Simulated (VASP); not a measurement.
# RbBi2 (Fd-3m) in VASP: notebook, part 2 of 2

VASP 6.6.1. Earlier steps stand in the parts before.

## Step 5: Band structure, LDA

INCAR reads:

```
PREC     = Accurate       # precision mode
ENCUT    = 520            # plane-wave cutoff, eV
EDIFF    = 1E-6           # SCF threshold, eV
ISMEAR   = 1              # smearing method
SIGMA    = 0.1            # smearing width, eV
LREAL    = F              # projectors in reciprocal space
LASPH    = T              # aspherical terms in the spheres
NELM     = 80             # most SCF steps
ALGO     = Normal         # electronic algorithm
ISIF     = 2              # what is computed and relaxed
LWAVE    = F              # write WAVECAR
LCHARG   = F              # write CHGCAR
GGA      = CA             # functional
NBANDS   = 48             # bands
KPAR     = 4
```

KPOINTS reads:

```
regular mesh
0
Gamma
  8 8 8
```

POSCAR reads:

```
RbBi2                                   
1.0
    0.0000000000      4.7575360877      4.7575360877
    4.7575360877     -0.0000000000      4.7575360877
    4.7575360877      4.7575360877     -0.0000000000
  Rb              Bi            
     2     4
Direct
     0.5000000000000000    0.5000000000000000    0.5000000000000000
     0.7500000000000000    0.7500000000000000    0.7500000000000000
     0.6250000000000000    0.1250000000000000    0.1250000000000000
     0.1250000000000000    0.1250000000000000    0.1250000000000000
     0.1250000000000000    0.1250000000000000    0.6250000000000000
     0.1250000000000000    0.6250000000000000    0.1250000000000000
```

KPOINTS_OPT is that of step 3.

Potentials or basis: VASP PAW LDA potentials, release 64 (Rb_sv, Bi_d).

Started as:

```bash
$ cat potpaw_LDA.64/Rb_sv/POTCAR potpaw_LDA.64/Bi_d/POTCAR > POTCAR
$ mpirun -np 4 vasp_std > vasp.out
```

Wall time 8.4 min (4 MPI ranks of Intel Xeon Platinum 8259CL at 2.50GHz (Skylake/Cascade Lake), shared host); peak memory 0.55 GiB.

The run converged. Its results:

```
Free energy             : -22.5296 eV
Pressure                : -1.2 GPa
Band gap along the path : none (metal or under the smearing width)
```

Levels at the corners of the path, in eV from the Fermi level:
| point | band 37 | band 38 | band 39 | band 40 | band 41 | band 42 | band 43 | band 44 |
| --- | --- | --- | --- | --- | --- | --- | --- | --- |
| Γ | -2.46 | -2.46 | 0.84 | 2.69 | 2.69 | 2.69 | 3.31 | 3.31 |
| X | -1.12 | -1.12 | -0.70 | -0.70 | -0.65 | -0.65 | 3.34 | 3.34 |
| X | -1.12 | -1.12 | -0.70 | -0.70 | -0.65 | -0.65 | 3.34 | 3.34 |
| W | -1.11 | -1.11 | -0.74 | -0.74 | 1.09 | 1.09 | 2.14 | 2.14 |
| W | -1.11 | -1.11 | -0.74 | -0.74 | 1.09 | 1.09 | 2.14 | 2.14 |
| K | -1.80 | -1.55 | -0.16 | 0.01 | 0.28 | 0.60 | 1.95 | 3.04 |
| K | -1.80 | -1.55 | -0.16 | 0.01 | 0.28 | 0.60 | 1.95 | 3.04 |
| Γ | -2.46 | -2.46 | 0.84 | 2.69 | 2.69 | 2.69 | 3.31 | 3.31 |
| Γ | -2.46 | -2.46 | 0.84 | 2.69 | 2.69 | 2.69 | 3.31 | 3.31 |
| L | -1.06 | -1.06 | -0.67 | -0.67 | -0.57 | 1.76 | 2.81 | 3.44 |
| L | -1.06 | -1.06 | -0.67 | -0.67 | -0.57 | 1.76 | 2.81 | 3.44 |
| U | -1.80 | -1.55 | -0.16 | 0.01 | 0.28 | 0.60 | 1.95 | 3.04 |
| U | -1.80 | -1.55 | -0.16 | 0.01 | 0.28 | 0.60 | 1.95 | 3.04 |
| W | -1.11 | -1.11 | -0.74 | -0.74 | 1.09 | 1.09 | 2.14 | 2.14 |
| W | -1.11 | -1.11 | -0.74 | -0.74 | 1.09 | 1.09 | 2.14 | 2.14 |
| L | -1.06 | -1.06 | -0.67 | -0.67 | -0.57 | 1.76 | 2.81 | 3.44 |
| L | -1.06 | -1.06 | -0.67 | -0.67 | -0.57 | 1.76 | 2.81 | 3.44 |
| K | -1.80 | -1.55 | -0.16 | 0.01 | 0.28 | 0.60 | 1.95 | 3.04 |
| U | -1.80 | -1.55 | -0.16 | 0.01 | 0.28 | 0.60 | 1.95 | 3.04 |
| X | -1.12 | -1.12 | -0.70 | -0.70 | -0.65 | -0.65 | 3.34 | 3.34 |

Caveat: spin-orbit coupling is left out, which moves the levels of the heavy elements.

## Step 6: Band structure, r2SCAN

INCAR: that of step 5 with these lines changed.

```diff
@@ -12,3 +12,4 @@
 LCHARG   = F              # write CHGCAR
-GGA      = CA             # functional
+METAGGA  = R2SCAN         # meta-GGA
+LMIXTAU  = T            
 NBANDS   = 48             # bands
```

KPOINTS is that of step 5.

POSCAR is that of step 5.

KPOINTS_OPT is that of step 5.

Potentials or basis: VASP PAW PBE potentials, release 64 (Rb_sv, Bi_d).

Started as:

```bash
$ cat potpaw_PBE.64/Rb_sv/POTCAR potpaw_PBE.64/Bi_d/POTCAR > POTCAR
$ mpirun -np 4 vasp_std > vasp.out
```

Wall time 31 min (4 MPI ranks of Intel Xeon Platinum 8259CL at 2.50GHz (Skylake/Cascade Lake), shared host); peak memory 0.63 GiB.

It converged, with:

```
Free energy             : -264.0095 eV
Pressure                : 1.2 GPa
Band gap along the path : none (metal or under the smearing width)
```

Levels at the corners of the path, in eV from the Fermi level:
| point | band 38 | band 39 | band 40 | band 41 | band 42 | band 43 |
| --- | --- | --- | --- | --- | --- | --- |
| Γ | -2.67 | 1.37 | 2.79 | 2.79 | 2.79 | 3.69 |
| X | -1.11 | -0.80 | -0.80 | -0.74 | -0.74 | 3.75 |
| X | -1.11 | -0.80 | -0.80 | -0.74 | -0.74 | 3.75 |
| W | -1.19 | -0.81 | -0.81 | 1.16 | 1.16 | 2.30 |
| W | -1.19 | -0.81 | -0.81 | 1.16 | 1.16 | 2.30 |
| K | -1.70 | -0.19 | 0.04 | 0.31 | 0.57 | 2.09 |
| K | -1.70 | -0.19 | 0.04 | 0.31 | 0.57 | 2.09 |
| Γ | -2.67 | 1.37 | 2.79 | 2.79 | 2.79 | 3.69 |
| Γ | -2.67 | 1.37 | 2.79 | 2.79 | 2.79 | 3.69 |
| L | -1.15 | -0.76 | -0.76 | -0.58 | 2.20 | 2.93 |
| L | -1.15 | -0.76 | -0.76 | -0.58 | 2.20 | 2.93 |
| U | -1.70 | -0.19 | 0.04 | 0.31 | 0.57 | 2.09 |
| U | -1.70 | -0.19 | 0.04 | 0.31 | 0.57 | 2.09 |
| W | -1.19 | -0.81 | -0.81 | 1.16 | 1.16 | 2.30 |
| W | -1.19 | -0.81 | -0.81 | 1.16 | 1.16 | 2.30 |
| L | -1.15 | -0.76 | -0.76 | -0.58 | 2.20 | 2.93 |
| L | -1.15 | -0.76 | -0.76 | -0.58 | 2.20 | 2.93 |
| K | -1.70 | -0.19 | 0.04 | 0.31 | 0.57 | 2.09 |
| U | -1.70 | -0.19 | 0.04 | 0.31 | 0.57 | 2.09 |
| X | -1.11 | -0.80 | -0.80 | -0.74 | -0.74 | 3.75 |

Caveat: the PAW data sets were made with another functional, which shifts forces and pressure a little; spin-orbit coupling is left out, which moves the levels of the heavy elements.

## Step 7: Summary

```csv
task,level,potentials or basis,spin,k mesh for the DOS,occupations for the DOS,pressure (GPa)
band structure,PBEsol,"VASP PAW PBE potentials, release 64 (Rb_sv, Bi_d)",off,-,-,0.0
band structure,PBEsol,"VASP PAW PBE potentials, release 64 (Rb_sv, Bi_d)","SOC, no magnetisation",-,-,0.4
density of states,PBEsol,"VASP PAW PBE potentials, release 64 (Rb_sv, Bi_d)",off,12 × 12 × 12,tetrahedron,-
band structure,LDA,"VASP PAW LDA potentials, release 64 (Rb_sv, Bi_d)",off,-,-,-1.2
band structure,r2SCAN,"VASP PAW PBE potentials, release 64 (Rb_sv, Bi_d)",off,-,-,1.2
```

Alike in all rows: cell as given; k mesh 8 × 8 × 8; cutoff (eV) 520; smearing methfessel-paxton 0.1 eV.

Caveats: the PAW data sets were made with another functional, which shifts forces and pressure a little (some runs); spin-orbit coupling is left out, which moves the levels of the heavy elements (some runs); tetrahedron occupations give inexact forces and stress in metals (some runs).

Absolute energies hang on the potentials; compare differences alone.
